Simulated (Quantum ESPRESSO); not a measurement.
Runs of Quantum ESPRESSO 7.5 on ZrO2. It takes space group Fm-3m (No. 225, cubic). Conventional cell: a = 5.090 Å, b = 5.090 Å, c = 5.090 Å, α = 90.00°, β = 90.00°, γ = 90.00°. Zr (site symmetry m-3m) is surrounded by 8 O at 2.20 Å. O (site symmetry -43m) has 4 Zr at 2.20 Å as nearest neighbours. Measurements of this composition are mostly on another form, of space group No. 14.

| task | level | potentials or basis | spin | cell | k mesh | cutoff (eV) | smearing | share of exact exchange | q mesh for exact exchange | cutoff for exact exchange | SCF threshold | form of the LDA correlation | mesh quality | pressure (GPa) |
| --- | --- | --- | --- | --- | --- | --- | --- | --- | --- | --- | --- | --- | --- | --- |
| phonons | PBE | SSSP 1.3 efficiency PBE | off | relaxed | 6 × 6 × 6, shifted | 748 | fermi-dirac 0.05 eV | - | - | - | 6e-10 Ry | - | not flagged | 0.0 |
| dielectric tensor | PBE | PseudoDojo 0.4 FR PBE standard | SOC, no magnetisation | as given | 6 × 6 × 6, shifted | 1143 | fermi-dirac 0.05 eV | - | - | - | 6e-10 Ry | - | not flagged | 3.4 |
| dielectric tensor | PBE | PseudoDojo 0.4.1 SR PBE standard | off | as given | 6 × 6 × 6, shifted | 1143 | fermi-dirac 0.05 eV | - | - | - | 6e-10 Ry | - | not flagged | (a) |
| phonons | PBEsol | GBRV 1.5 PBEsol | off | relaxed | 6 × 6 × 6, shifted | 612 | fermi-dirac 0.05 eV | - | - | - | 6e-10 Ry | - | not flagged | 0.0 |

Task: Estimate the missing entries.

Result: (a) 3.2.

Caveats: the cell is more than 3 GPa from zero pressure, which shifts response properties (some runs).

Cost: 4 timed runs behind this took 3.7 to 18 min of wall time each, on one thread of Intel Xeon Platinum 8259CL (Skylake/Cascade Lake) or Intel Xeon Platinum 8488C (Sapphire Rapids). For example: PBEsol phonon run, 3.9 min; PBE phonon run, 6.2 min. Each time covers all that its run computed. The hosts were shared, so the times are rough.
